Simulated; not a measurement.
# Ca2Bi: reading a single point

```
CELL_PARAMETERS angstrom
-2.36873 2.36873 8.30060
2.36873 -2.36873 8.30060
2.36873 2.36873 -8.30060
ATOMIC_POSITIONS crystal
Ca 0.50000 0.00000 0.50000
Ca 0.00000 0.50000 0.50000
Ca 0.33400 0.33400 0.00000
Ca 0.66600 0.66600 0.00000
Bi 0.14000 0.14000 0.00000
Bi 0.86000 0.86000 0.00000
```

Method: PBE, no spin polarisation; PAW, plane waves to 420 eV, 10×10×10 Γ-centred mesh, fermi-dirac occupations (width 0.1 eV), atoms fixed.

(1) Which element gives electrons and which takes them?

(2) Where is the largest force?

(3) What does the stress say?

(4) What do density and ELF say about some of the short contacts?

(5) Metal or insulator?

(6) What is the formation energy?

Origin: a database entry at a rescaled volume.

Results:

(1) Bader charges in e: Ca +1.08 to +1.26, Bi -1.98. In the mean Ca gives up most and Bi takes most. There is one density maximum away from the nuclei.

(2) The largest is on Ca3 (and as large on other atoms): 0.48 eV/Å, components (0.00, 0.00, -0.48). It makes 0° with the line to a nearest neighbour, Bi5 at 3.22 Å, pointing towards it.

(3) The pressure is 2.8 GPa (compression positive), so with the atoms held at these fractions the cell would first expand.

(4) Ca–Bi at 3.22 Å: least valence density 0.14 e/Å³ and ELF 0.14 there. Ca–Ca at 3.35 Å: least valence density 0.06 e/Å³ and ELF 0.06 there. Both are smooth PAW fields, read partly inside the augmentation spheres.

(5) It is a metal, with about 1.2 states/eV a cell as the mean within 0.25 eV of the Fermi level.

(6) -0.74 eV an atom against the elements' usual phases (free molecules for gases, crystals otherwise, with no correction for O₂ or N₂), so it is bound against them; other compounds may still compete. Relaxing would lower it.

Cost: the run behind this (6 atoms in its input) needed 2.4 min (wall time) on one thread (processor not recorded). The program was a development build.
